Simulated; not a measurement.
A run of the program:

File input.yaml:

```yaml
crystal:
  lattice:
    - [2.2161601632, 1.2795006668, 8.1343947833]
    - [-2.2161601632, 1.2795006668, 8.1343947833]
    - [0.0, -2.5590013336, 8.1343947833]
  atoms:
    - { symbol: Tl, position: [0.5, 0.5, 0.5] }
    - { symbol: Ho, position: [0.0, 0.0, 0.0], spin: 5.5 }
    - { symbol: Te, position: [0.26267225, 0.26267225, 0.26267225] }
    - { symbol: Te, position: [0.73732775, 0.73732775, 0.73732775] }
hamiltonian:
  xc: pbe
  pseudopotentials: { kind: paw }
magnetization:
  spin_polarized: true
kpoints:
  mp_grid: { grid: [7, 7, 7] }
scf:
  occupations: { method: fermi_dirac, width: 0.05 }
output:
  forces: true
  stress: true
  eigenvalues: true
```

Potentials or basis: built-in PAW.

Run with:

```console
$ dft run input.yaml --threads 2 --pin off --max-ram 5120MiB --backend cpu --events-out ev --progress --plain --runs-dir out
```

Hardware: 2 threads of Arm Neoverse V2, with other jobs on the host.

Question: How long does it take, and how much memory?

Answer: Wall time 4.1 min on 2 threads of Arm Neoverse V2 (shared host), peak memory 1.7 GiB. Counts: scf iterations 39, plane waves 2739, k points 60, bands 43.
